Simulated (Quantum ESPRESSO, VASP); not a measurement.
Given: the input of a run of Quantum ESPRESSO 7.5 on CsMg3. Atoms were shifted at random by some hundredths of an Å from the given cell, which wasn't relaxed again for these runs. The cell comes from a database or a generator and needn't be the stable form of this composition.

The input pw.in:

```
&CONTROL
  calculation = 'scf'
  prefix = 'pwscf'
  outdir = './tmp'
  pseudo_dir = './pseudo'
  tprnfor = .true.
  tstress = .true.
  disk_io = 'nowf'
/
&SYSTEM
  ibrav = 0
  nat = 4
  ntyp = 2
  ecutwfc = 55
  ecutrho = 440
  nbnd = 13
  occupations = 'smearing'
  smearing = 'fd'
  degauss = 0.00367493
/
&ELECTRONS
  conv_thr = 8d-10
  electron_maxstep = 120
  mixing_beta = 0.5
/
ATOMIC_SPECIES
Cs   132.9055 Cs_pbe_v1.uspp.F.UPF
Mg    24.3050 Mg.pbe-n-kjpaw_psl.0.3.0.UPF
CELL_PARAMETERS angstrom
   3.7526040000    0.0000000000    0.0000000000
   0.0000000000    4.9007570000    0.0000000000
   0.0000000000    0.0000000000    8.4345170000
ATOMIC_POSITIONS crystal
Cs     0.4936080000    0.0057660000    0.1364160000
Mg     0.5025820000    0.4990640000    0.7461350000
Mg     0.0027850000    0.4967780000    0.4505730000
Mg     0.0058480000    0.0041100000    0.6629780000
K_POINTS automatic
7 6 3 0 0 0
```

Potentials or basis: SSSP 1.3 efficiency PBE.

Command:

```console
$ OMP_NUM_THREADS=1 pw.x -in pw.in > pw.out
```

Task: Set up the same calculation for VASP 6.6.1. Potentials or basis there: PBE PAW files Cs_sv, Mg, 520 eV.

Result: As run (cutoffs and basis follow the program's own potentials, and thresholds, step limits or extra output files can differ):

File INCAR:

```
ALGO = Normal
EDIFF = 1E-7
ENCUT = 520
GGA = PE
ISIF = 2
ISMEAR = -1
LASPH = T
LCHARG = T
LELF = T
LREAL = F
LVHAR = T
LWAVE = F
NBANDS = 16
NELM = 60
PREC = Accurate
SIGMA = 0.05
```

Contents of KPOINTS:

```
k-points
0
Gamma
  7 6 3
```

The input POSCAR:

```
CsMg3
1.0
    3.7526040000      0.0000000000      0.0000000000
    0.0000000000      4.9007570000      0.0000000000
    0.0000000000      0.0000000000      8.4345170000
Cs Mg
1 3
Direct
    0.4936080000      0.0057660000      0.1364160000
    0.5025820000      0.4990640000      0.7461350000
    0.0027850000      0.4967780000      0.4505730000
    0.0058480000      0.0041100000      0.6629780000
```

Potentials or basis: VASP PAW PBE potentials, release 64 (Cs_sv, Mg).

The run is started by

```console
$ cat potpaw_PBE.64/Cs_sv/POTCAR potpaw_PBE.64/Mg/POTCAR > POTCAR
$ mpirun -np 1 vasp_std > vasp.out
```

Both were run:

|  | Quantum ESPRESSO | VASP |
| --- | --- | --- |
| Pressure | 0.1 GPa | 0.1 GPa |
| Largest force | 0.137 eV/Å | 0.137 eV/Å |

Pressure is positive in compression.

Wall times: PBE single point in Quantum ESPRESSO, 98 s on one thread of Intel Xeon Platinum 8488C (Sapphire Rapids). Each time covers all that its run computed. The hosts were shared with other jobs, which can slow a run.
